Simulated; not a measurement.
The system is ThSi2.

```
Th Si
1.0
     3.98500    0.00000    0.00000
    -1.99250    3.45111    0.00000
     0.00000    0.00000    4.22000
Th Si
1 2
Direct
  0.00000 0.00000 0.00000
  0.66667 0.33333 0.50000
  0.33333 0.66667 0.50000
```

Base run:

* Program: an electronic-structure code
* Functional: LDA
* Potentials or basis: all-electron LAPW, scalar-relativistic
* Cutoff: 212 eV (chosen from the basis error)
* Basis error allowed: 0.002 eV/atom
* k mesh: 8 × 8 × 6
* Occupations: fermi-dirac, width 0.05 eV
* Spin: no spin polarisation
* Hubbard terms: Th f U = 6 eV

Its results: band gap on the k mesh none (metal or under the smearing width); pressure 6.3 GPa.

Problem. After a change of settings the same cell gave: band gap on the k mesh none (metal or under the smearing width); pressure 4.6 GPa. Which change was it?
A. hubbard terms from Th f U = 6 eV to Th f U = 8 eV
B. hubbard terms from Th f U = 6 eV to none
C. hubbard terms from Th f U = 6 eV to Th f U = 4 eV

Solution. C.

Caveats: U is the effective U less J, on atomic orbitals that reach past the spheres; spin-orbit coupling is left out, which moves the levels of the heavy elements; U without spin polarisation on a metal has little footing; the U is typed as a test and isn't derived for this compound.

Runs at the PBE level aren't shown here.

Wall times with 3 atoms in the input: LDA single point, 3.1 s; LDA+U single point (6 runs), 4.1 to 4.7 s each. They ran on 4 threads of AMD EPYC 7R13 (Zen 3). Launch command: `dft run input.yaml --threads 4 --pin off --max-ram 12288MiB --backend cpu --events-out ev --progress --plain --runs-dir out`. This isn't a like-for-like benchmark. The hosts were shared, and the program was a development build.
